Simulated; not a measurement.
Theory: DFT PBE, scalar-relativistic, plane waves, PAW. All cells share a 420 eV cutoff and Γ-centred k meshes spaced at most about 0.3 Å⁻¹ (2π included). No spin polarisation.

Temperature and zero-point effects are left out.

Two relaxed structures of KCl:

A.

```
K Cl
1.0
     0.00000    3.18918    3.18918
     3.18918    0.00000    3.18918
     3.18918    3.18918    0.00000
K Cl
1 1
Direct
  0.00000 0.00000 0.00000
  0.50000 0.50000 0.50000
```

B.

```
K Cl
1.0
     2.20598    1.27362   15.46615
    -2.20598    1.27362   15.46615
     0.00000   -2.54725   15.46615
K Cl
4 4
Direct
  0.70579 0.70579 0.70579
  0.53816 0.53816 0.53816
  0.62147 0.62147 0.62147
  0.45488 0.45488 0.45488
  0.99639 0.99639 0.99639
  0.82980 0.82980 0.82980
  0.24645 0.24645 0.24645
  0.08085 0.08085 0.08085
```

**Question.** Which would you expect to be lower, and how large is the difference?

**Answer.** A is lower, by 29 meV/atom. A has the rock salt type, space group Fm-3m (No. 225), 32.4 Å³/atom and a gap of 5.05 eV on its mesh; B has space group R3m (No. 160), 32.6 Å³/atom and a gap of 4.92 eV. Counting Cl atoms around K (those within 1.25 times the shortest such distance or 1.15 times the sum of covalent radii), A and B both have K 6. Origin: A, reached from a cell as deposited in COD, among other starts; B, invented, then shaken at random and relaxed again.

Kohn–Sham gaps at this level usually fall short of measured ones. Cells relaxed within their symmetry can be saddle points.
